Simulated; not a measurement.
## Migration of Cu in AlN

Computed with an electronic-structure code, DFT PBE, scalar-relativistic, plane waves, PAW. Run with 420 eV cutoff, 2×2×2 k-mesh, Gaussian smearing of 0.02 eV, no spin polarisation.

Host crystal, relaxed:

```
Al N
1.0
     3.13021    0.00000    0.00000
    -1.56510    2.71084    0.00000
     0.00000    0.00000    5.01804
Al N
2 2
Cartesian
  1.5651 0.9036 2.5052
  0.0000 1.8072 5.0142
  1.5651 0.9036 4.4197
  0.0000 1.8072 1.9107
```

In a supercell of 32 host sites with charge +1, interstitial Cu hops to an equivalent place, moving 2.51 Å between the relaxed ends. Climbing-image nudged elastic band at fixed cell with images 0 (start) to 6 (end), the path measured over all atoms, converged to 0.05 eV/Å; the order of the saddle wasn't checked, and the small cell leaves errors of about a tenth of an eV.

Supercell rows in host cell vectors: 0 -2 0; -2 0 0; 0 0 -2. Cu was set at (0.000, 0.000, 0.208) of the host cell.

At the relaxed start Cu has 3 N at 1.96 Å, 3 Al at 2.31 Å, 3 Al at 2.33 Å.

(1) How high is the barrier, and where does the atom pass?

Answers

(1) 1.97 eV at image 3, where Cu has 3 N at 1.97 Å, 3 Al at 2.03 Å.

Cost: 1 run of about 14 core-minutes, on Arm Neoverse N1 (shared hosts).